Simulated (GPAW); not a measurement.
Wanted: an ASE script for a GPAW 26.7.0 run.

| Item | Value |
| --- | --- |
| Task | relaxation of cell and atoms |
| Functional | RPBE |
| Potentials or basis | the program's PAW data sets (release 1.2.1) made for this functional |
| Cutoff | 800 eV |
| Basis | pw |
| k mesh | 7 × 7 × 2 |
| Occupations | fermi-dirac, width 0.05 eV |
| Spin | no spin polarisation |
| Maxiter | 150 |
| Optimizer | LBFGS |
| Fmax | 0.02 eV/Å |
| Max steps | 100 |
| Convergence | density=1e-06 energy=1e-06 eigenstates=1e-10 |

The structure of C lies in POSCAR:

```
C
1.0
    2.5221000000      0.0000000000      0.0000000000
   -1.2610500000      2.1842026709      0.0000000000
    0.0000000000      0.0000000000      8.2371000000
C
8
Direct
    0.6666666667      0.3333333333      0.8437500000
    0.3333333333      0.6666666667      0.3437500000
    0.6666666667      0.3333333333      0.6562500000
    0.3333333333      0.6666666667      0.1562500000
    0.0000000000      0.0000000000      0.9062500000
    0.0000000000      0.0000000000      0.4062500000
    0.0000000000      0.0000000000      0.5937500000
    0.0000000000      0.0000000000      0.0937500000
```

This is a hexagonal form of diamond, not graphite.

These files were run (other wordings do the same):

run.py

```python
from ase.filters import FrechetCellFilter
from ase.io import read, write
from ase.optimize import LBFGS
from gpaw import GPAW, PW

atoms = read('POSCAR')

calc = GPAW(mode=PW(800),
            xc='RPBE',
            kpts={'size': (7, 7, 2), 'gamma': True},
            occupations={'name': 'fermi-dirac', 'width': 0.05},
            nbands=32,
            convergence={'density': 1e-06, 'energy': 1e-06, 'eigenstates': 1e-10},
            maxiter=150,
            txt='gpaw.txt')
atoms.calc = calc
opt = LBFGS(FrechetCellFilter(atoms), trajectory='relax.traj', logfile='-')
done = opt.run(fmax=0.02, steps=100)
calc.write('gs.gpw')
write('result.traj', atoms)
print('Converged:', done)
print('Cell:', atoms.cell.cellpar().round(4))
print('Volume:', round(atoms.get_volume(), 4))
print(atoms.get_scaled_positions().round(5))
```

Potentials or basis: the program's PAW data sets (release 1.2.1) made for this functional, pw.

Launch:

```bash
$ OMP_NUM_THREADS=1 python run.py
```

It gave:

The relaxed volume is 5.78 Å³/atom, the relaxed cell is a = 2.530 Å, b = 2.530 Å, c = 8.341 Å, α = 90.00°, β = 90.00°, γ = 120.00° and the space group after relaxing (to 0.05 Å) is P6_3/mmc (No. 194). The energy gained by relaxing is 5.4 meV/atom, the ionic steps are 7 and the pressure after relaxing is -0.2 GPa. The largest force after relaxing is 0.011 eV/Å and the band gap on the k mesh is 4.51 eV, indirect (least direct gap 5.28 eV).

Caveat: the k mesh is coarse; the real-space grid changes only in steps as the cell moves; an odd mesh through Γ misses points on the zone boundary, where band edges often lie.

Run time: 2 min on 1 thread of AMD EPYC 7B13 (Zen 3), with other jobs on the host, peak memory 0.27 GiB.
